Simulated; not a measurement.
**Sensitivity of the gradients in MgZn7O8 to the input**

Cell: a Materials Project structure (computed, not necessarily an observed phase), atoms as given.

Space group P3m1 (No. 156); a = 6.4904, c = 5.2022 Å, γ = 120.00°.

```csv
site,Wyckoff,site symmetry,x,y,z
Mg,1a,3m.,0.0000,0.0000,0.4994
Zn2,3d,.m.,0.4992,0.9984,0.4976
Zn3,3d,.m.,0.1667,0.8333,0.0003
Zn8,1c,3m.,0.6667,0.3333,0.9983
O9,1a,3m.,0.0000,0.0000,0.8787
O10,1c,3m.,0.6667,0.3333,0.3801
O11,3d,.m.,0.0004,0.5002,0.8796
O14,3d,.m.,0.1657,0.8343,0.3810
```

One atom of each set is listed.

Reference run. Computed with an electronic-structure code: DFT, PBE, plane waves and PAW, scalar-relativistic, 420 eV cutoff, Γ-centred 4×4×5 k-points, Fermi–Dirac smearing 0.02 eV.

**Question.** The input is changed as follows: `kpoints.mp_grid.grid`: [4, 4, 5] → [2, 2, 2]; `kpoints.mp_grid.shift`: not typed → [0.5, 0.5, 0.5]. What happens to V_zz (10²¹ V/m²) and η?

**Answer.** 

```
site  V_zz reference  η reference  V_zz changed  η changed
  Mg            0.26         0.00          0.26       0.09
 Zn2            0.84         0.68          0.84       0.65
 Zn6            0.84         0.68          0.82       0.84
 Zn3            0.33         0.10          0.31       0.40
 Zn4            0.33         0.10          0.32       0.55
 Zn8            0.60         0.00          0.59       0.27
  O9           -3.51         0.00         -3.45       0.09
 O10           -0.28         0.00          0.27       0.67
 O11           -0.26         0.00          0.27       0.60
 O12           -0.26         0.00          0.26       0.63
 O14           -3.42         0.13         -3.36       0.06
 O15           -3.42         0.13         -3.50       0.13
```

The largest change of V_zz along a kept axis is on O15, from -3.42 to -3.50. The whole tensor moves most on O10, by 0.18 along its most changed direction. In per cent, |V_zz| changes by -2 to 0 on Zn, -2 to +2 on O (all sites that start above 0.5). Where |V_zz| stays above 0.1 and the axes keep their order, η moves most on Zn4, from 0.10 to 0.55. On Zn3 V_xx and V_yy change places (or their axes turn by over 50°), so the two values of η hide a larger change. On O10, O11, O12 the largest principal value lies along another axis in the second run, so the two V_zz can't be compared directly. Symmetry makes η zero on Mg, Zn8, O9, O10; the changed mesh lacks the crystal's symmetry, and the η that it gives there is an artefact. SCF iterations: 7 and 7. New warnings: symmetry narrowed by mesh. In the changed run the k-mesh is coarser than the standard one, so its values aren't converged ones.

On the reference run: At this cell the PBE pressure is 5 GPa, so with PBE the cell would grow if it were relaxed. The entry's cell may itself be off.

Timing: of two timed runs behind this (inputs of 16 atoms), the shorter needed 7.4 s of wall time and the longer 18 s, on one thread of Intel Xeon 6975P-C (Granite Rapids). Launch command: `dft run input.yaml --threads 1 --pin off --max-ram 2560MiB --backend cpu --events-out ev --progress --plain --runs-dir out`. The hosts were shared with other jobs. The program was a development build.
